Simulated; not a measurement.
# Calculated gradients around a point defect for SiO2 with arsenic replacing Si

Defect: arsenic replacing Si, cell charge +1, 36 atoms; a supercell of SiO2 (space group R-3) built from a computed structure from the Materials Project (it need not be an observed phase), with all atoms left at the host's positions.

```
As Si O
1.0
    -6.24589   -3.60607    4.74170
     6.24589   -3.60607    4.74170
     0.00000    7.21214    4.74170
As Si O
1 11 24
Direct
  0.72918 0.21382 0.00057
  0.22918 0.71382 0.50057
  0.21382 0.00057 0.72918
  0.71382 0.50057 0.22918
  0.77082 0.28618 0.49943
  0.27082 0.78618 0.99943
  0.28618 0.49943 0.77082
  0.78618 0.99943 0.27082
  0.00057 0.72918 0.21382
  0.50057 0.22918 0.71382
  0.49943 0.77082 0.28618
  0.99943 0.27082 0.78618
  0.32790 0.64213 0.89481
  0.82790 0.14213 0.39481
  0.75924 0.43687 0.39734
  0.25924 0.93687 0.89734
  0.60519 0.17210 0.85787
  0.10519 0.67210 0.35787
  0.17210 0.85787 0.60519
  0.67210 0.35787 0.10519
  0.10266 0.74076 0.06313
  0.60266 0.24076 0.56313
  0.06313 0.10266 0.74076
  0.56313 0.60266 0.24076
  0.43687 0.39734 0.75924
  0.93687 0.89734 0.25924
  0.74076 0.06313 0.10266
  0.24076 0.56313 0.60266
  0.39734 0.75924 0.43687
  0.89734 0.25924 0.93687
  0.85787 0.60519 0.17210
  0.35787 0.10519 0.67210
  0.64213 0.89481 0.32790
  0.14213 0.39481 0.82790
  0.89481 0.32790 0.64213
  0.39481 0.82790 0.14213
```

Sites (sets of like atoms) are named by element and the number of their first atom in this list.

The defect sits at fractional position (0.7292, 0.2138, 0.0006).

The numbers come from a DFT calculation (PBE, plane waves and PAW, scalar-relativistic, 420 eV cutoff, Γ-centred 2×2×2 k-points, Fermi–Dirac smearing 0.01 eV, cell charge +1).

Conventions: |V_zz| ≥ |V_yy| ≥ |V_xx|, η = (V_xx − V_yy)/V_zz, C_Q = eQV_zz/h.

Moments used: Q(75As) = 311.0 mb; Q(17O) = -25.58 mb. A dash for C_Q marks nuclei without such a moment.

The last gradient column comes from a run on the pure host: its own cell of 18 atoms at the same lattice, PBE, 4×4×4 k-points, atoms as given. Small differences can come from the two k-meshes. The host run has forces up to 0.3 eV/Å, so its positions are off equilibrium and its gradients hang on them. Its pressure is 4 GPa.

(1) List the sites by distance from the defect with their parameters.

## Answers

(1) The run is not spin-polarised.

```csv
site,atoms alike,distance (Å),to the next image (Å),V_zz (10²¹ V/m²),η,C_Q (MHz),V_zz (η) in the pure host
As,1,0.00,8.63,-3.16,0.35,-23.8,Si -0.81 (0.27)
O17,1,1.61,7.55,14.22,0.13,-8.80,9.44 (0.14)
O27,1,1.61,7.34,14.10,0.16,-8.72,9.32 (0.18)
O20,1,1.61,7.48,14.00,0.14,-8.66,9.44 (0.14)
O30,1,1.61,7.21,13.82,0.17,-8.55,9.32 (0.18)
Si8,1,3.08,6.53,1.89,0.56,–,-0.81 (0.27)
Si12,1,3.08,6.53,1.35,0.45,–,-0.81 (0.27)
Si10,1,3.10,6.55,1.89,0.63,–,-0.81 (0.27)
Si4,1,3.10,6.55,1.70,0.45,–,-0.81 (0.27)
O14,1,3.56,5.35,9.45,0.16,-5.85,9.44 (0.14)
O35,1,3.63,5.68,9.51,0.15,-5.88,9.44 (0.14)
O25,1,3.66,6.69,9.52,0.16,-5.89,9.32 (0.18)
O28,1,6.28,6.44,9.44,0.17,-5.84,9.32 (0.18)
Si2,1,7.11,7.11,-0.79,0.27,–,-0.81 (0.27)
```

The nearest sites are listed, then the nearest (where missing) and the farthest of each element: 14 of 36 sites, with |V_zz| up to 9.85 on the others.

Against the pure host, among the host's own atoms, the gradient tensor moves most on O27 at 1.61 Å, by 5.46 along its most changed direction (V_zz from 9.32 to 14.10); on Si2, the farthest listed (7.11 Å), it moves by 0.02. On Si8, Si12, Si10 and Si4 the largest value lies along another axis than in the host, so the two V_zz can't be compared directly.

The impurity has 4 O at 1.61 Å.

The defect repeats with the cell of 36 atoms, so it feels its images. O28 and Si2 lie about as near to a second image as to the first, so V_zz and η there (zeros too) aren't those beside a lone defect. A uniform background compensates the cell's charge. The cell keeps the host's lattice, and with the defect in it the PBE pressure is 6 GPa (in a charged cell this depends on the convention for the mean potential). The neighbours have not yet relaxed around the defect (largest force 2.8 eV/Å), and relaxing can change the values around it severalfold.

The run took 51 s of wall time (52 s of CPU time) and 1.3 GiB at its peak, on 1 thread of Intel Xeon CPU @ 2.60GHz (Ice Lake) (x86_64; 8 cores open to the job, memory cap 3.0 GiB, no GPU), a shared host with a load of 0.1 a core.
